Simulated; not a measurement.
Runs of the program on LuHg. Symmetry: Pm-3m, No. 221, cubic system. The conventional cell has a = 3.607 Å, b = 3.607 Å, c = 3.607 Å, α = 90.00°, β = 90.00°, γ = 90.00°. Around Hg (site symmetry m-3m) lie 8 Lu at 3.12 Å. Lu (site symmetry m-3m) is surrounded by 8 Hg at 3.12 Å.

| level | gap on the mesh (eV) | pressure (GPa) | relaxed volume (Å³/atom) |
| --- | --- | --- | --- |
| PBEsol | none | 0.0 | (a) |
| PBEsol+D4 | none | 0.0 | 22.69 |
| PBEsol+D3(BJ) | none | 0.0 | 22.16 |
| PBEsol+D3(BJ)+ATM | none | 0.0 | 22.31 |

Alike in all rows: task relaxation of cell and atoms; potentials or basis built-in PAW; no spin polarisation; cell relaxed; k mesh 7 × 7 × 7; cutoff (eV) 420; smearing fermi-dirac 0.05 eV.

**Question.** Fill in the values left out.

**Answer.** (a) 23.10.

Caveats: the plane-wave basis is chosen anew once the cell has moved, so the energies of steps on either side of that aren't comparable; the PAW data sets come from PBE, with cores solved anew for the run's functional, which leaves a small shift of forces and pressure; pairwise dispersion overbinds metals, which lowers pressure and volume (some runs).

A k mesh can miss the band edges, and the runs leave out spin-orbit coupling on Hg, Lu.

A gap of «none» marks a metal or a gap under the smearing width.

Not every run made on this cell is shown here.

Time and hardware: 4 timed runs behind this (inputs of 2 atoms) took 4 to 5.3 s of wall time each, on 2 threads of Arm Neoverse V2. Of these: PBEsol cell relaxation, 4 s; PBEsol+D3(BJ) cell relaxation, 5.1 s; PBEsol+D4 cell relaxation, 5.2 s. Each time covers all that its run computed. The hosts were shared, and the program was a development build.
